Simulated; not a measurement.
Two-dimensional strain map in Na₂Te

Computed with DFT PBEsol, scalar-relativistic, plane waves, PAW. The runs took a 420 eV cutoff, a Γ-centred 6×6×6 mesh and Gaussian smearing (0.05 eV). No spin polarisation. Energies are free energies at this smearing, counted from the undisturbed cell; pressure is positive in compression.

Reference structure (as given, not relaxed at this level; it stands at -0.5 GPa, and it needn't be the usual structure):

```xyz
3
Lattice="0.0000 3.6570 3.6570 3.6570 0.0000 3.6570 3.6570 3.6570 0.0000" Properties=species:S:1:pos:R:3 pbc="T T T"
Na    1.8285    1.8285    1.8285
Na    5.4855    5.4855    5.4855
Te    0.0000    0.0000    0.0000
```

The cell is strained by p along both x and y and by q along z, fractional coordinates fixed. Points are written (p, q).

Energy above the undisturbed cell in meV/atom (a dash: not computed):

```csv
p \ q,-0.080,-0.040,0.000,0.040,0.080
-0.080,116.3,75.0,50.1,39.9,43.1
-0.040,?,?,6.8,?,?
0.000,13.9,1.1,0.0,9.3,28.0
0.040,20.3,15.9,21.6,36.3,59.2
0.080,54.0,55.0,65.2,83.4,108.7
```

(1) Fill in the withheld energies.

Answers

(1) (-0.040, -0.080): 42.6; (-0.040, -0.040): 17.9; (-0.040, 0.040): 8.1; (-0.040, 0.080): 20.4.

Timing: 25 of the runs behind this (PBEsol single point; inputs of 3 atoms) took 1.7 to 5.2 s of wall time each (median 3.3 s), on one thread of Arm Neoverse V1 or Intel Xeon Platinum 8375C (Ice Lake). The hosts were shared, and the program was a development build.
